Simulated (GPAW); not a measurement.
## ZrS in GPAW: the effect of target pressure

Crystal: ZrS.

```
Zr S
1.0
     0.00000    2.62500    2.62500
     2.62500    0.00000    2.62500
     2.62500    2.62500    0.00000
Zr S
1 1
Cartesian
  0.0000 0.0000 0.0000
  2.6250 2.6250 2.6250
```

Alike in all runs:

- Program: GPAW 26.7.0
- Task: relaxation of cell and atoms
- Functional: PBEsol
- Potentials or basis: PAW data sets generated in the run's folder for this functional
- Cutoff: 600 eV
- Basis: pw
- k mesh: 9 × 9 × 9
- Occupations: fermi-dirac, width 0.05 eV
- Spin: no spin polarisation

Each run relaxes the cell or the atoms first.

```tsv
target pressure	target pressure	relaxed volume (Å³/atom)
0 GPa	-	17.16
2 GPa	2 GPa	16.94
5 GPa	5 GPa	?
10 GPa	10 GPa	16.19
20 GPa	20 GPa	15.43
30 GPa	30 GPa	14.83
```

What does the run with target pressure 5 GPa give?

Relaxed volume 16.64 Å³/atom.

Worked out: In Murnaghan's law V^(-B') rises as a straight line in P. The other rows fit best with B' = 3.9, V0 = 17.16 Å³/atom and B0 = 152 GPa, which gives 16.64 Å³/atom at 5 GPa, against the run's 16.64.

Caveats: the real-space grid changes only in steps as the cell moves; the volume moved by over 15 % at a fixed basis, so the end points are rough (some runs).

Cost: 6 timed runs behind this (PBEsol cell relaxation; inputs of 2 atoms) took 56 to 61 s of wall time each (median 60 s), on one thread of Arm Neoverse V2. The hosts were shared, so the times are rough.
